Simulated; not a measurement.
## Calculated gradients around a point defect for TiO2 with Ga replacing Ti

Defect: Ga replacing Ti, cell charge -1, 36 atoms; a supercell of TiO2 (rutile type, P4_2/mnm) built from an entry of the Crystallography Open Database (COD), with all atoms left at the host's positions.

```cif
data_Ti11GaO24
_symmetry_space_group_name_H-M 'Pmmm'
_symmetry_Int_Tables_number 47
_cell_length_a 6.4944
_cell_length_b 6.4944
_cell_length_c 8.8722
_cell_angle_alpha 90.000
_cell_angle_beta 90.000
_cell_angle_gamma 90.000
loop_
_atom_site_label
_atom_site_type_symbol
_atom_site_symmetry_multiplicity
_atom_site_Wyckoff_symbol
_atom_site_fract_x
_atom_site_fract_y
_atom_site_fract_z
Ga Ga 1 a 0.0000 0.0000 0.0000
Ti2 Ti 2 q 0.0000 0.0000 0.3333
Ti4 Ti 1 f 0.5000 0.5000 0.0000
Ti5 Ti 2 t 0.5000 0.5000 0.3333
Ti7 Ti 2 s 0.5000 0.0000 0.1667
Ti8 Ti 1 d 0.5000 0.0000 0.5000
Ti10 Ti 2 r 0.0000 0.5000 0.1667
Ti11 Ti 1 g 0.0000 0.5000 0.5000
O13 O 2 i 0.3050 0.0000 0.0000
O14 O 4 w 0.3050 0.0000 0.3333
O16 O 2 k 0.8050 0.5000 0.0000
O17 O 4 x 0.8050 0.5000 0.3333
O19 O 4 v 0.5000 0.3050 0.1667
O20 O 2 p 0.5000 0.3050 0.5000
O22 O 4 u 0.0000 0.8050 0.1667
O23 O 2 n 0.0000 0.8050 0.5000
```

One atom of each set is listed.

Level of theory: DFT, PBE, plane waves and PAW, scalar-relativistic, 420 eV cutoff, Γ-centred 3×3×2 k-points, Fermi–Dirac smearing 0.01 eV, cell charge -1.

V_zz is the principal component of the electric field gradient with the largest magnitude, η = (V_xx − V_yy)/V_zz and C_Q = eQV_zz/h.

Moments used: Q(69Ga) = 171.0 mb; Q(17O) = -25.58 mb; Q(47Ti) = 302.0 mb.

The last gradient column comes from a run on the pure host: its own cell of 6 atoms at the same lattice, PBE, 7×7×11 k-points, atoms as given. Small differences can come from the two k-meshes. Its pressure is 5 GPa.

Question: List the sites by distance from the defect with their parameters.

Answer: The run is not spin-polarised.

| site | atoms alike | distance (Å) | V_zz (10²¹ V/m²) | η | C_Q (MHz) | V_zz (η) in the pure host |
| --- | --- | --- | --- | --- | --- | --- |
| Ga | 1 | 0.00 | 2.43 | 0.77 | 10.1 | Ti -2.27 (0.29) |
| O22 | 4 | 1.95 | -3.33 | 0.88 | 2.06 | 2.37 (0.95) |
| O13 | 2 | 1.98 | 4.04 | 0.61 | -2.50 | 2.37 (0.95) |
| Ti2 | 2 | 2.96 | -2.94 | 0.26 | -21.5 | -2.27 (0.29) |
| O16 | 2 | 3.49 | -2.59 | 0.96 | 1.60 | 2.37 (0.95) |
| O14 | 4 | 3.56 | 2.29 | 0.89 | -1.42 | 2.37 (0.95) |
| Ti10 | 2 | 3.57 | 1.57 | 0.70 | 11.4 | -2.27 (0.29) |
| Ti8 | 1 | 5.50 | -2.52 | 0.43 | -18.4 | -2.27 (0.29) |
| O20 | 2 | 5.84 | 2.44 | 0.98 | -1.51 | 2.37 (0.95) |

The nearest sites are listed, then the nearest (where missing) and the farthest of each element, and those where the tensor moves most: 9 of 16 sites, with |V_zz| up to 2.63 on the others.

Against the pure host, among the host's own atoms, the gradient tensor moves most on O22 at 1.95 Å, by 2.30 along its most changed direction (V_zz from 2.37 to -3.33, now along another axis); on O20, the farthest listed (5.84 Å), it moves by 0.11. On O22, O16 and Ti10 the largest value lies along another axis than in the host, so the two V_zz can't be compared directly.

The impurity has 6 O at 1.95–1.98 Å.

The defect repeats with the cell of 36 atoms, so it feels its images. O16, Ti10, Ti8 and O20 lie about as near to a second image as to the first, so V_zz and η there (zeros too) aren't those beside a lone defect. A uniform background compensates the cell's charge. The neighbours have not yet relaxed around the defect (largest force 1.2 eV/Å), and relaxing can change the values around it severalfold. Where η is near 1 the sign of V_zz means little.

Of two timed runs behind this (inputs of 6 to 36 atoms), the shorter took 8.5 s of wall time and the longer 60 s, on one thread of Arm Neoverse V2. Launch command: `dft run input.yaml --threads 1 --pin off --max-ram 3072MiB --backend cpu --events-out ev --progress --plain --runs-dir out`. The machines were shared, so the times are rough. The program was a development build.
